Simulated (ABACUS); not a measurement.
**MnAu: equation of state with PBE**

Crystal: MnAu.

```
Au Mn
1.0
     3.20776    0.00000    0.00000
     0.00000    3.20776    0.00000
     0.00000    0.00000    3.20776
Au Mn
1 1
Direct
  0.00000 0.00000 0.00000
  0.50000 0.50000 0.50000
```

The cell comes from a database or a generator and needn't be the stable form of this composition.

* Program: ABACUS 3.10.1
* Task: equation of state
* Functional: PBE
* Potentials or basis: PseudoDojo NC SR 0.4.1 PBE standard
* Cutoff: 1320 eV
* Density cutoff: 5279 eV
* Basis: plane waves
* k mesh: 8 × 8 × 8
* Occupations: fermi-dirac, width 0.05 eV
* Spin: collinear spin, ferromagnetic start
* Starting moments: [0.0, 4.0] μB
* Radial cutoff of the potentials (pseudo_rcut): 10 bohr
* SCF threshold on the density: 1e-08
* Max SCF steps: 100
* Eigensolver: dav
* Mixing: broyden
* Mixing share: 0.4
* Symmetry key: 1

```yaml
Equilibrium_volume: 16.71 Å³/atom
Bulk_modulus: 108 GPa
Pressure_derivative_of_the_bulk_modulus: "4.0 (rough: it moves with the points fitted)"
```

Energy against volume, from the lowest point:
```csv
volume (Å³/atom),energy (meV/atom)
15.513,32.13
15.843,16.02
16.173,5.73
16.503,0.57
16.834,0.00
17.164,3.66
17.494,11.24
```

All runs of the series together: 4.9 min on 4 threads of Intel(R) Xeon(R) Platinum 8259CL CPU @ 2.50GHz (Skylake/Cascade Lake), on a shared host.

Spin-orbit coupling is left out, which matters for the levels of Au.
